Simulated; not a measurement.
Runs of the program on TaP. The structure is tetragonal, space group I4_1/amd (No. 141). The conventional cell has a = 3.330 Å, b = 3.330 Å, c = 11.390 Å, α = 90.00°, β = 90.00°, γ = 90.00°. Ta (site symmetry -4m2) is surrounded by 4 P at 2.35 Å. Around P (site symmetry -4m2) lie 4 Ta at 2.35 Å. Measurements of this composition are mostly on another form, of space group No. 109.

```tsv
task	level	smearing	gap on the mesh (eV)	pressure (GPa)
single point	BLYP	fermi-dirac 0.1 eV	none	27.6
single point	RPBE	gaussian 0.1 eV	none	(a)
electron localisation function	PBEsol+D3(BJ)	fermi-dirac 0.1 eV	none	6.6
single point	PBEsol	gaussian 0.1 eV	none	12.5
```

Alike in all rows: potentials or basis built-in PAW; no spin polarisation; cell as given; k mesh 11 × 11 × 11; cutoff (eV) 420.

Question: Fill in the values left out.

Answer: (a) 21.5.

Caveats: the PAW data sets come from PBE, with cores solved anew for the run's functional, which leaves a small shift of forces and pressure; so large a pressure means that the cell lies far from this level's equilibrium, or that cutoff or potentials fall short (some runs); pairwise dispersion overbinds metals, which lowers pressure and volume (some runs).

A k mesh can miss the band edges, and the runs leave out spin-orbit coupling on Ta.

A gap of «none» marks a metal or a gap under the smearing width.

Time and hardware: 4 timed runs behind this (inputs of 4 atoms) took 12 to 17 s of wall time each, on one thread of Intel Xeon at 2.3 GHz. For example: RPBE single point, 12 s; BLYP single point, 12 s; PBEsol single point, 16 s. This isn't a like-for-like benchmark. The hosts were shared with other jobs. The program was a development build.
